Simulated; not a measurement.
# SCF settings study, HoAs

The cell (2 atoms) is HoAs as an experimental structure (space group Fm-3m). Source: COD entry 1008984; it may be a high-temperature, high-pressure or metastable form.

```
Ho As
1.0
     0.00000    2.88450    2.88450
     2.88450    0.00000    2.88450
     2.88450    2.88450    0.00000
Ho As
1 1
Direct
  0.50000 0.50000 0.50000
  0.00000 0.00000 0.00000
```

Site labels below count the atoms in this order, from 1.

Level of theory: DFT, PBE, PAW, plane waves, scalar-relativistic.

```yaml
Plane-wave_cutoff: 420 eV
k-point_mesh: 7×7×7 (Γ-centred)
Occupations: Gaussian smearing, 0.02 eV
Valence_electrons: 36
Spin: off
```

The starting density is a sum of atomic densities corrected by a trained network, so it is already close to self-consistency.

Spin–orbit coupling is left out, so orbital moments of the f shell are missing. A semilocal functional without U tends to delocalise d and f electrons. Spin is off, though the compound may be magnetic.

Launched as:
```sh
dft run input.yaml --threads 2 --pin off --max-ram 5120MiB --backend cpu --events-out ev --progress --plain --runs-dir out
```

Machine: 2 threads of AMD EPYC 9R45 96-Core Processor (Zen 5), on a shared host.

One run per row. The search for lower states is off throughout, and rows that name a mixer don't switch to direct minimisation unless they say so. “A, then B” is a new run with the settings A changed by B. Counts include iterations that the program adds to test a close or to solve more bands, and some failed runs stop two short of their limit.

```csv
settings,iteration limit,outcome,wall time (s),result against the default run
default SCF settings,default,converged in 11 iterations,0.49,reference
"Broyden, β 1.0, history 3, no preconditioner",60,converged in 16 iterations,0.51,the same free energy
"linear mixing, β 0.2, no preconditioner",60,not converged after 60 iterations,2.3,oscillates
"linear mixing, β 0.2, no preconditioner, then mixing history raised to 8",60,converged in 14 iterations,0.42,the same free energy
"linear mixing, β 0.2, no preconditioner, then β raised to 0.5",60,not converged after 60 iterations,8.3,cycles
"linear mixing, β 0.2, no preconditioner, then β lowered to 0.05",60,not converged after 60 iterations,0.8,slow
"linear mixing, β 0.2, no preconditioner, then a switch to direct minimisation allowed after 20 iterations, with a limit of 60",60,converged in 27 iterations,2.6,the same free energy
cutoff 520 eV,default,converged in 12 iterations,0.47,free energy shifted by -0.8 meV/atom
"MSR1 mixing, preconditioner LDOS",60,converged in 12 iterations,0.42,the same free energy
"Anderson, β 0.5, history 8, no preconditioner",60,converged in 13 iterations,0.39,the same free energy
"Fermi–Dirac width 0.0005 eV, no switch to direct minimisation",60,not converged after 60 iterations,0.94,stalls
"Fermi–Dirac width 0.0005 eV, no switch to direct minimisation, then iteration limit raised to 200",200,not converged after 200 iterations,2.6,wanders
"Fermi–Dirac width 0.0005 eV, no switch to direct minimisation, then Fermi–Dirac smearing of 0.1 eV",60,converged in 8 iterations,0.35,"free energy shifted by -227 meV/atom, zero-width estimate shifted by -63.5 meV/atom, pressure 2.3 GPa against 1.4"
cutoff 60 eV,60,converged in 12 iterations,0.19,"free energy shifted by +1017776 meV/atom, so these numbers say nothing of the material, pressure -638.8 GPa against 1.4"
"Fermi–Dirac width 0.003 eV, no switch to direct minimisation",60,converged in 12 iterations,0.38,"free energy shifted by +2.0 meV/atom, zero-width estimate shifted by +0.3 meV/atom"
density-residual threshold 1e-4 eV,default,converged in 7 iterations,0.33,the same free energy
k-point mesh 4x4x4,60,converged in 11 iterations,0.28,"free energy shifted by -5.0 meV/atom, pressure 1.6 GPa against 1.4"
```

With the default settings (MSR1 mixing, preconditioner Kerker) the run converges, with no gap on the k-mesh. At the default threshold and band count the same state takes 11 iterations at best (“default SCF settings”) and 27 at worst (“linear mixing, β 0.2, no preconditioner, then a switch to direct minimisation allowed after 20 iterations, with a limit of 60”). 5 of 17 runs gave no result.
